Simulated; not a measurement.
AsP: what symmetry allows forces and stress to be

```yaml
crystal:
  lattice:
    - [1.84263, 1.06384, 3.32627]
    - [-1.84263, 1.06384, 3.32627]
    - [0.00000, -2.12769, 3.32627]
  atoms:
    - { symbol: P, position: [0.77252, 0.77252, 0.77252] }
    - { symbol: As, position: [0.23650, 0.23650, 0.23650] }
```

All numbers below come from DFT PBE, scalar-relativistic, plane waves, PAW.

Cutoff 420 eV; k points 15×15×15 on the computed 2-atom cell (Γ-centred); Gaussian smearing, width 0.10 eV; no spin polarisation.

This distorted cell has space group R3m, with 6 operations.

Problem. Without a calculation: in which directions can each atom feel a force?

Solution. A force must be left unchanged by every operation that keeps its atom in place, so it lies in the space that those operations leave fixed. Atoms that the group maps onto each other feel forces of one size.
```tsv
atom	site symmetry	operations at the site	equivalent to atom	allowed force (Cartesian)
P1	3m	6	1	along (0.00, 0.00, 1.00)
As2	3m	6	2	along (0.00, 0.00, 1.00)
```

That leaves 2 independent force components of 6, tied by 1 condition that the forces sum to zero, so 1 remains. A relaxation in this cell that keeps the symmetry moves the atoms in these directions alone.

Problem. And the stress tensor?

Solution. It must be invariant under the point group, which leaves 2 independent components: yz, xz, xy vanish; xx = yy.

Problem. Do the computed values obey this?

Solution. Yes. Forces (eV/Å):
```
P1   0.000  0.000  0.677
As2  0.000  0.000 -0.677
```

Stress (GPa, compression positive, xx yy zz yz xz xy): -2.08 -2.08 -3.20 0.00 0.00 0.00. The program imposes the same operations on density, forces and stress, so this confirms the analysis and is no independent test of the calculation.

The PBE single point behind this (2 atoms in its input) needed 19 s (wall time) on one thread (processor not recorded). The program was a development build.
